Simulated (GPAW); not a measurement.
P2Ru:

```
CELL_PARAMETERS angstrom
5.11690 0.00000 0.00000
0.00000 5.89150 0.00000
0.00000 0.00000 2.87090
ATOMIC_POSITIONS crystal
Ru 0.50000 0.50000 0.50000
Ru 0.00000 0.00000 0.00000
P 0.33830 0.87270 0.50000
P 0.66170 0.12730 0.50000
P 0.83830 0.62730 0.00000
P 0.16170 0.37270 0.00000
```

Base run:

* Program: GPAW 26.7.0
* Functional: PBEsol
* Potentials or basis: PAW data sets generated in the run's folder for this functional
* Cutoff: 450 eV
* Basis: pw
* k mesh: 4 × 4 × 8
* Occupations: fermi-dirac, width 0.05 eV
* Spin: no spin polarisation

Its results: pressure -2.2 GPa; largest force 0.168 eV/Å.

Task: The run is repeated on the same cell with these changes: cutoff from 450 eV to 600 eV; k mesh from 4 × 4 × 8 to 4 × 3 × 6. What comes out?

Result: Pressure -1.6 GPa; largest force 0.157 eV/Å.

Caveats: the cutoff is short for stress and forces, so pressures can be off by a GPa or more (some runs).

Wall times with 6 atoms in the input: PBEsol single point, 98 s; PBEsol band structure, 3.7 min. They ran on one thread of Arm Neoverse V1. The times give a sense of scale, and aren't a controlled comparison. The hosts were shared with other jobs.
